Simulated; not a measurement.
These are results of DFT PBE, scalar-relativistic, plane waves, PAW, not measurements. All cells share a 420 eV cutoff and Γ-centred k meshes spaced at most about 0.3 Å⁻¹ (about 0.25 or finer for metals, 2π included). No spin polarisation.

These are static total energies at zero pressure.

Two relaxed structures of Sr2SnO4:

A.

```cif
data_structure
_symmetry_space_group_name_H-M 'P6/mmm'
_symmetry_Int_Tables_number 191
_cell_length_a 7.7528
_cell_length_b 7.7528
_cell_length_c 4.0880
_cell_angle_alpha 90.000
_cell_angle_beta 90.000
_cell_angle_gamma 120.000
_cell_volume 212.79
loop_
_atom_site_label
_atom_site_type_symbol
_atom_site_symmetry_multiplicity
_atom_site_Wyckoff_symbol
_atom_site_fract_x
_atom_site_fract_y
_atom_site_fract_z
_atom_site_occupancy
Sr1 Sr 2 d 0.33333 0.66667 0.50000 1
Sn1 Sn 1 a 0.00000 0.00000 0.00000 1
O1 O 3 g 0.50000 0.00000 0.50000 1
O2 O 1 b 0.00000 0.00000 0.50000 1
```

B.

```cif
data_structure
_symmetry_space_group_name_H-M 'Cmmm'
_symmetry_Int_Tables_number 65
_cell_length_a 7.9431
_cell_length_b 10.6504
_cell_length_c 3.9503
_cell_angle_alpha 90.000
_cell_angle_beta 90.000
_cell_angle_gamma 90.000
_cell_volume 334.18
loop_
_atom_site_label
_atom_site_type_symbol
_atom_site_symmetry_multiplicity
_atom_site_Wyckoff_symbol
_atom_site_fract_x
_atom_site_fract_y
_atom_site_fract_z
_atom_site_occupancy
Sr1 Sr 4 j 0.50000 0.14620 0.50000 1
Sn1 Sn 2 d 0.00000 0.00000 0.50000 1
O1 O 4 f 0.25000 0.25000 0.50000 1
O2 O 2 a 0.00000 0.00000 0.00000 1
O3 O 2 b 0.50000 0.00000 0.00000 1
```

Task: Which would you expect to be lower, and how large is the difference?

Result: B is lower, by 288 meV/atom. A has space group P6/mmm (No. 191), 30.4 Å³/atom and no gap on its mesh; B has space group Cmmm (No. 65), 23.9 Å³/atom and no gap. Counting O atoms around Sn and Sr (those within 1.25 times the shortest such distance or 1.15 times the sum of covalent radii; a plus sign parts nearer from farther groups), A has Sr 3, Sn 2 and B has Sr 2+2, Sn 2. The denser one is the lower, and pressure would at first widen the difference. In A, Sr has 3 O at 2.24 Å; Sn is surrounded by 2 O at 2.04 Å; O on a site of symmetry mmm is surrounded by 2 Sr at 2.24 Å; 1 more site not described. In B, Sr is surrounded by 2 O at 2.27 Å and 2 O at 2.52 Å; Sn is surrounded by 2 O at 1.98 Å; around O on a site of symmetry 2/m lie 2 Sr at 2.27 Å; 2 more sites not described. Both come from invented guesses. The lowest form computed isn't among them: it has space group Cmce (No. 64), 15.3 Å³/atom, is reached from a Materials Project cell and lies 1.14 eV/atom below the best shown.

The zero gap of P6/mmm, Cmmm may come from the functional, which often closes small gaps. Cells relaxed within their symmetry can be saddle points. Some types were kept out of the candidates beforehand, so the set may lack a known form.
